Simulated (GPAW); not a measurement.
# CeAs (Fm-3m) in GPAW: single point with PBE

Aim: the single point of CeAs with PBE.

Everything below comes from runs of GPAW 26.7.0. Logs are shortened: lines on timing, memory, paths and dates and some standing lists are left out, and cuts for length are marked. The log counts tension as positive stress, the text compression.

### Step 1. Starting point

The structure is cubic, space group Fm-3m (No. 225). Conventional cell: a = 6.060 Å, b = 6.060 Å, c = 6.060 Å, α = 90.00°, β = 90.00°, γ = 90.00°. Ce (site symmetry m-3m) has 6 As at 3.03 Å as nearest neighbours. As (site symmetry m-3m) is surrounded by 6 Ce at 3.03 Å.

### Step 2. Single point, PBE, collinear spin, ferromagnetic start

The input, run.py:

```python
from ase.io import read
from gpaw import PW
from gpaw.dft import DFT

atoms = read('CeAs.cif')
atoms.set_initial_magnetic_moments([1.0, 0.0])

dft = DFT(atoms,
          mode=PW(800),
          xc='PBE',
          kpts={'size': (8, 8, 8), 'gamma': True},
          occupations={'name': 'fermi-dirac', 'width': 0.05},
          nbands=21,
          convergence={'density': 1e-05, 'energy': 1e-05},
          maxiter=150,
          txt='gpaw.txt')
print(f'Energy: {dft.calculate_energy():.6f} eV')
print('Forces (eV/A):')
print(dft.calculate_forces().round(4))
print('Stress (eV/A^3):', dft.calculate_stress().round(6))
print('Moments:', dft.magmoms()[1].round(3))
dft.write_gpw_file('gs.gpw')
```

The input, CeAs.cif:

```cif
data_CeAs
_cell_length_a 4.28506709
_cell_length_b 4.28506709
_cell_length_c 4.28506709
_cell_angle_alpha 60.00000000
_cell_angle_beta 60.00000000
_cell_angle_gamma 60.00000000
_space_group_name_H-M_alt 'P1'
_space_group_name_Hall 'P 1'
_space_group_IT_number 1
loop_
_space_group_symop_operation_xyz
'x,y,z'
loop_
_atom_site_label
_atom_site_type_symbol
_atom_site_symmetry_multiplicity
_atom_site_Wyckoff_symbol
_atom_site_fract_x
_atom_site_fract_y
_atom_site_fract_z
_atom_site_occupancy
Ce1 Ce 1 a 0.0000000000 0.0000000000 0.0000000000 1
As1 As 1 a 0.5000000000 0.5000000000 0.5000000000 1
```

Potentials or basis: GPAW PAW data sets (gpaw-data 1.2.1), pw.

Started as:

```sh
$ OMP_NUM_THREADS=1 python run.py
```

gpaw.txt:

```text
Diagonalizing LCAO Hamiltonian
Converting LCAO to pw mode

                   As

       Ce

Atoms  # Å, Bohr magnetons
|   | symbol |        x |        y |        z |    initial magnetic moments |
|---|--------|----------|----------|----------|-----------------------------|
| 0 |     Ce | 0.000000 | 0.000000 | 0.000000 | ( 0.0000,  0.0000,  1.0000) |
| 1 |     As | 4.285067 | 2.473985 | 1.749371 | ( 0.0000,  0.0000,  0.0000) |

Unit cell  # Å
| periodic |        x |        y |        z |  lengths |    angles |
|----------|----------|----------|----------|----------|-----------|
|      yes | 4.285067 | 0.000000 | 0.000000 | 4.285067 | 60.000000 |
|      yes | 2.142534 | 3.710977 | 0.000000 | 4.285067 | 60.000000 |
|      yes | 2.142534 | 1.236992 | 3.498743 | 4.285067 | 60.000000 |

Number of symmetries: 48
Symmetry operations  # r_c * U_cc + t_c -> r_c
|    | kind |            matrix            |
|----|------|------------------------------|
|  0 |  σ   |  1, 0, 0,  1, 0,-1,  1,-1, 0 |
|  1 |  C2  |  1, 0, 0,  1,-1, 0,  1, 0,-1 |
|  2 |  E   |  1, 0, 0,  0, 1, 0,  0, 0, 1 |
|  3 |  σ   |  1, 0, 0,  0, 0, 1,  0, 1, 0 |
|  4 |  C4  |  1, 0,-1,  1, 0, 0,  1,-1, 0 |
|  5 |  S6  |  1, 0,-1,  1,-1, 0,  1, 0, 0 |
|  6 |  σ   |  1, 0,-1,  0, 1,-1,  0, 0,-1 |
|  7 |  C3  |  1, 0,-1,  0, 0,-1,  0, 1,-1 |
|  8 |  S6  |  1,-1, 0,  1, 0, 0,  1, 0,-1 |
|  9 |  C4  |  1,-1, 0,  1, 0,-1,  1, 0, 0 |
| 10 |  C3  |  1,-1, 0,  0,-1, 1,  0,-1, 0 |
| 11 |  σ   |  1,-1, 0,  0,-1, 0,  0,-1, 1 |
| 12 |  σ   |  0, 1, 0,  1, 0, 0,  0, 0, 1 |
| 13 |  C4  |  0, 1, 0,  0, 1,-1, -1, 1, 0 |
| 14 |  C3  |  0, 1, 0,  0, 0, 1,  1, 0, 0 |
| 15 |  S6  |  0, 1, 0, -1, 1, 0,  0, 1,-1 |
| 16 |  C2  |  0, 1,-1,  1, 0,-1,  0, 0,-1 |
| 17 |  σ   |  0, 1,-1,  0, 1, 0, -1, 1, 0 |
| 18 |  S4  |  0, 1,-1,  0, 0,-1,  1, 0,-1 |
| 19 |  C4  |  0, 1,-1, -1, 1, 0,  0, 1, 0 |
| 20 |  C3  |  0, 0, 1,  1, 0, 0,  0, 1, 0 |
| 21 |  σ   |  0, 0, 1,  0, 1, 0,  1, 0, 0 |
| 22 |  S6  |  0, 0, 1,  0,-1, 1, -1, 0, 1 |
| 23 |  C4  |  0, 0, 1, -1, 0, 1,  0,-1, 1 |
| 24 |  S4  |  0, 0,-1,  1, 0,-1,  0, 1,-1 |
| 25 |  C3  |  0, 0,-1,  0, 1,-1,  1, 0,-1 |
| 26 |  C2  |  0, 0,-1,  0,-1, 0, -1, 0, 0 |
| 27 |  S6  |  0, 0,-1, -1, 0, 0,  0,-1, 0 |
| 28 |  S4  |  0,-1, 1,  1,-1, 0,  0,-1, 0 |
| 29 |  C4  |  0,-1, 1,  0, 0, 1, -1, 0, 1 |
| 30 |  C2  |  0,-1, 1,  0,-1, 0,  1,-1, 0 |
| 31 |  σ   |  0,-1, 1, -1, 0, 1,  0, 0, 1 |
| 32 |  C3  |  0,-1, 0,  1,-1, 0,  0,-1, 1 |
| 33 |  S6  |  0,-1, 0,  0, 0,-1, -1, 0, 0 |
| 34 |  S4  |  0,-1, 0,  0,-1, 1,  1,-1, 0 |
| 35 |  C2  |  0,-1, 0, -1, 0, 0,  0, 0,-1 |
| 36 |  C2  | -1, 1, 0,  0, 1, 0,  0, 1,-1 |
| 37 |  S6  | -1, 1, 0,  0, 1,-1,  0, 1, 0 |
| 38 |  S4  | -1, 1, 0, -1, 0, 1, -1, 0, 0 |
| 39 |  C3  | -1, 1, 0, -1, 0, 0, -1, 0, 1 |
| 40 |  S6  | -1, 0, 1,  0, 0, 1,  0,-1, 1 |
| 41 |  C2  | -1, 0, 1,  0,-1, 1,  0, 0, 1 |
| 42 |  C3  | -1, 0, 1, -1, 1, 0, -1, 0, 0 |
| 43 |  S4  | -1, 0, 1, -1, 0, 0, -1, 1, 0 |
| 44 |  C2  | -1, 0, 0,  0, 0,-1,  0,-1, 0 |
| 45 |  i   | -1, 0, 0,  0,-1, 0,  0, 0,-1 |
| 46 |  σ   | -1, 0, 0, -1, 1, 0, -1, 0, 1 |
| 47 |  C2  | -1, 0, 0, -1, 0, 1, -1, 1, 0 |

BZ-sampling:
  Number of BZ points: 512
  Number of IBZ points: 29

  Monkhorst-Pack size: [8, 8, 8]
  Monkhorst-Pack shift: [0.0625, 0.0625, 0.0625]

K-points  # in reciprocal-cell coordinates
|     |                                coordinates |     weight |
|-----|--------------------------------------------|------------|
|   0 | (  0.00000000,   0.00000000,   0.00000000) | 0.00195312 |
|   1 | (  0.12500000,   0.12500000,   0.00000000) | 0.01171875 |
|   2 | (  0.12500000,   0.12500000,   0.12500000) | 0.01562500 |
|   3 | (  0.25000000,   0.12500000,   0.12500000) | 0.02343750 |
|   4 | (  0.25000000,   0.25000000,   0.00000000) | 0.01171875 |
|   5 | (  0.25000000,   0.25000000,   0.12500000) | 0.04687500 |
|   6 | (  0.25000000,   0.25000000,   0.25000000) | 0.01562500 |
|   7 | (  0.37500000,   0.25000000,  -0.37500000) | 0.04687500 |
|   8 | (  0.37500000,   0.25000000,   0.12500000) | 0.04687500 |
|   9 | (  0.37500000,   0.25000000,   0.25000000) | 0.04687500 |
| ... |                                            |            |
|  28 | (  0.50000000,   0.50000000,   0.50000000) | 0.00781250 |

Plane wave coefficients: 2884
Cutoff: 800.0 eV

Spin-components: 2 (collinear spins)
Bands:           21
Projectors:      13
Spin-degeneracy: 1
Datatype:        complex128

Parallelization:
  kpt:    1
  domain: 1
  band:   1

Density:
  Valence electrons: 17.0
  Components: 2
  Grid points: [28 28 28]
  Charge: 0.0  # |e|

Potential:
  Grid points: [28 28 28]

species:
  Ce:
    name:    Cerium
    Z:       58.0
    valence: 12
    core:    46
    charge:  0.0  # [|e|]
    compensation charges:
      type: gauss
      rc: 0.35  # [Å]
      lmax: 2
    cutoffs:
      filter: 1.17  # [Å]
      core: 2.14  # [Å]
    projectors
    | kind |    occ | energy [eV] | rcut [Å] |
    |------|--------|-------------|----------|
    |   5s |  2.000 |     -40.589 |    1.164 |
    |   6s |  2.000 |      -3.745 |    1.164 |
    |   5p |  6.000 |     -23.225 |    1.164 |
    |   6p |  0.000 |      -1.348 |    1.164 |
    |   5d |  1.000 |      -3.058 |    1.164 |
    |   4f |  1.000 |      -5.376 |    1.164 |
    |    d |        |      24.153 |    1.164 |
    |    f |        |      21.835 |    1.164 |

    Using partial waves for Ce as LCAO basis

  As:
    name:    Arsenic
    Z:       33.0
    valence: 5
    core:    28
    charge:  0.0  # [|e|]
    compensation charges:
      type: gauss
      rc: 0.33  # [Å]
      lmax: 2
    cutoffs:
      filter: 1.87  # [Å]
      core: 2.96  # [Å]
    projectors
    | kind |    occ | energy [eV] | rcut [Å] |
    |------|--------|-------------|----------|
    |   4s |  2.000 |     -14.487 |    1.058 |
    |   4p |  3.000 |      -5.196 |    1.058 |
    |    s |        |      12.725 |    1.058 |
    |    p |        |      22.016 |    1.058 |
    |    d |        |       0.000 |    1.058 |

    Using partial waves for As as LCAO basis

Reference energy: -302607.296265  # eV

eigensolver:
  PPCG
  Converge bands: occupied
  niter=2

density mixing:
  MSR1-Mixer
  Pratt-step length: 0.05
  Maximum mixing coefficient: 0.75
  Old densities: 10
  SVD Regularization: 0.005
  Good broyden scale: 1.0
  Trust region scale: 1.0
  Backstep threshold: 4.0
  History deletion threshold: 6.0
  Fourier metric: weight=20.0, sigma=0.015

occupation numbers:
  Fermi-Dirac:
    width: 0.0500  # eV

poisson solver:
  ecut: 6400.0  # eV

xc functional:
  name: PBE with 2 nearest neighbor stencil

convergence criteria:
- Maximum integral of absolute [dens]ity change: 1e-05 electrons / valence electron
- Maximum [total energy] change in last 3 cyles: 1e-05 eV / valence electron
- Maximum integral of absolute [eigenst]ate change: 4e-08 eV^2 / valence electron
maximum number of iterations: 150

SCF iterations
|iter     | |      energy | eigst |  dens |  magmom |
|---------|-|-------------|-------|-------|---------|
|iter:   1| |  -20.939993 | -0.36 |       |  +0.9963|
|iter:   2| |  -13.465643 | -0.43 | -0.07 |  +1.2308|
|iter:   3| |  -13.381479 | -2.52 | -0.94 |  +1.2078|
|iter:   4| |  -13.293619 | -1.48 | -1.00 |  +1.0624|
|iter:   5| |  -13.304205 | -3.00 | -1.13 |  +0.9778|
|iter:   6| |  -13.221043 | -2.24 | -1.21 |  +0.8776|
|iter:   7| |  -13.244765 | -3.13 | -1.72 |  +0.8303|
|iter:   8| |  -13.235279 | -3.82 | -1.59 |  +0.7838|
|iter:   9| |  -13.221012 | -3.48 | -1.76 |  +0.7671|
|iter:  10| |  -13.220367 | -4.86 | -2.62 |  +0.7670|
|iter:  11| |  -13.220410 | -6.27 | -2.63 |  +0.7683|
|iter:  12| |  -13.220677 | -5.46 | -2.68 |  +0.7728|
|iter:  13| |  -13.220686 | -5.59 | -3.06 |  +0.7764|
|iter:  14| |  -13.220694c| -6.93 | -3.60 |  +0.7780|
|iter:  15| |  -13.220699c| -7.96c| -4.08 |  +0.7788|
|iter:  16| |  -13.220700c| -8.40c| -4.70 |  +0.7788|
|iter:  17| |  -13.220701c| -8.64c| -5.04c|  +0.7788|
SCF steps: 17
Energy contributions relative to reference atoms: (reference = -302607.296265)

Energy contributions:
  Kinetic:           5.352654
  Coulomb:          -6.436828
  Zero:              0.062967
  External:          0.000000
  Xc:              -12.167179
  Entropy:          -0.064628
  Spinorbit:         0.000000
  ----------------------------
  Free energy:     -13.253015
  Extrapolated:    -13.220701

Forces  # eV/Ang
|        x |        y |       z |
|----------|----------|---------|
|  0.00000 | -0.00000 | 0.00000 |  # Ce   0
| -0.00000 | -0.00000 | 0.00000 |  # As   1

Stress tensor  # eV/Ang^3
|         x |         y |         z |
|-----------|-----------|-----------|
|  0.014969 | -0.000000 |  0.000000 |
| -0.000000 |  0.014969 | -0.000000 |
|  0.000000 | -0.000000 |  0.014969 |

Total magnetic moment: (0.000000, 0.000000, 0.778823)

Local magnetic moments
|        x |        y |         z |
|----------|----------|-----------|
| 0.000000 | 0.000000 |  0.669229 |  # Ce   0
| 0.000000 | 0.000000 | -0.026385 |  # As   1

Writing to gs.gpw (mode='')

  __  _  _
 | _ |_)|_||  |
 |__||  | ||/\| - 26.7.0

Input parameters:
  mode=PW(ecut=800.0),
  convergence={'density': 1e-05, 'energy': 1e-05},
  kpts=MonkhorstPack(size=(8, 8, 8), gamma=True),
  maxiter=150,
  nbands=21,
  occupations=Occupations(name='fermi-dirac', width=0.05),
  xc=XC(name='PBE')
# Writing to gs.gpw (mode='')
```

Wall time 3.1 min (1 thread of AMD EPYC, shared host); peak memory 0.27 GiB.

Results:

| Property | Result |
| --- | --- |
| Free energy | -13.2530 eV |
| Pressure | -2.4 GPa |
| Band gap on the k mesh | none (metal or under the smearing width) |
| Net moment | 0.78 μB per cell |
| Site moments | Ce +0.67; As -0.03 μB |

Caveat: one-centre terms of the f shell are cut off; the magnetic or orbital state may not be the lowest; spin-orbit coupling is left out, which moves the levels of the heavy elements; without U or exact exchange the f levels are misplaced, which can close gaps and shift moments and volumes. The state reached can hang on the start; a lower one may exist.
